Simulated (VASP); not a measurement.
Here is a VASP 6.6.1 calculation.

Contents of INCAR:

```
PREC = Accurate
ENCUT = 600
EDIFF = 1E-7
ISMEAR = -1
SIGMA = 0.05
LREAL = False
LASPH = True
NELM = 60
ALGO = Normal
ISIF = 3
LWAVE = False
LCHARG = False
GGA = B5
ALDAX = 1.0
AGGAX = 1.0
AGGAC = 1.0
ALDAC = 0.0
IBRION = 2
NSW = 60
EDIFFG = -0.005
```

Contents of KPOINTS:

```
regular mesh
0
Gamma
  7 7 7
```

The input POSCAR:

```
In2Au
1.0
    0.0000000000      3.2510000000      3.2510000000
    3.2510000000      0.0000000000      3.2510000000
    3.2510000000      3.2510000000      0.0000000000
Au In
1 2
Direct
    0.0000000000      0.0000000000      0.0000000000
    0.7500000000      0.7500000000      0.7500000000
    0.2500000000      0.2500000000      0.2500000000
```

Potentials or basis: VASP PAW PBE potentials, release 64 (Au, In_d).

Command:

```bash
$ cat potpaw_PBE.64/Au/POTCAR potpaw_PBE.64/In_d/POTCAR > POTCAR
$ mpirun -np 1 vasp_std > vasp.out
```

Question: Estimate the band gap on the k mesh.

Answer: None (metal or under the smearing width).

Question: Predict the space group after relaxing (to 0.05 Å).

Answer: Fm-3m (No. 225).

Question: What does it give for the relaxed volume?

Answer: 27.84 Å³/atom.

Question: Estimate the relaxed cell.

Answer: a = 4.907 Å, b = 4.907 Å, c = 4.907 Å, α = 60.00°, β = 60.00°, γ = 60.00°.

Step by step:
| step | energy change (eV) | largest force (eV/Å) | pressure (GPa) | volume (Å³) |
| --- | --- | --- | --- | --- |
| 1 | 0.0000 | 0.0000 | 12.59 | 68.72 |
| 2 | -0.4433 | 0.0000 | -1.70 | 88.22 |
| 3 | -0.4695 | 0.0000 | 0.63 | 83.26 |
| 4 | -0.4683 | 0.0000 | -0.42 | 84.53 |
| 5 | -0.4693 | 0.0000 | -0.21 | 84.01 |
| 6 | -0.4696 | 0.0000 | -0.05 | 83.64 |
| 7 | -0.4696 | 0.0000 | -0.01 | 83.53 |

Caveat: the volume moved by over 15 % at a fixed basis, so the end points are rough; the PAW data sets were made with another functional, which shifts forces and pressure a little; the volume moved by +22 % from the deposited cell, more than functionals usually miss. The run has no spin-orbit coupling, so splittings on Au are missing.

The BLYP cell relaxation behind this (3 atoms in its input) took 7 min (wall time) on one MPI rank of Intel Xeon Platinum 8488C (Sapphire Rapids). The host was shared with other jobs.
